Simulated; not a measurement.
**What DFT gives for Li₂GePbS₄**

```
Pb Ge S Li
1.0
    -3.24519    3.24519    3.86110
     3.24519   -3.24519    3.86110
     3.24519    3.24519   -3.86110
Pb Ge S Li
1 1 4 2
Direct
  0.00000 0.00000 0.00000
  0.50000 0.50000 0.00000
  0.46540 0.46540 0.60600
  0.53460 0.14060 0.00000
  0.85940 0.85940 0.39400
  0.14060 0.53460 0.00000
  0.75000 0.25000 0.50000
  0.25000 0.75000 0.50000
```

Single point with r2SCAN, spin-orbit coupling. Cutoff 500 eV, PAW datasets, 5×5×6 Γ-centred k mesh, fermi-dirac filling (width 0.075 eV).

The state carries no moments; the state need not be the lowest.

**Charges.** Bader charges in e: Li +0.89, Ge +1.46, Pb +1.10, S -1.08. In the mean Ge gives up most and S takes most.
**Electronic structure.** The gap is 1.89 eV, indirect (the least direct gap found is 1.98 eV). A semilocal functional usually gives too small a gap.
**Forces.** The largest is on S3 (and as large on other atoms): 0.15 eV/Å, components (-0.09, -0.09, 0.08). It makes 178° with the line to a nearest neighbour, Ge2 at 2.20 Å, pointing away from it.
**Band edges.** Within 0.7 eV of the edges, the states project mainly on S p (90 %) below the gap and on Pb p (67 %) and S p (15 %) above it.

Origin: a database entry at a rescaled volume.

Cost: the run behind this (8 atoms in its input) took 3.1 min of wall time on 4 threads (processor not recorded). The program was a development build.
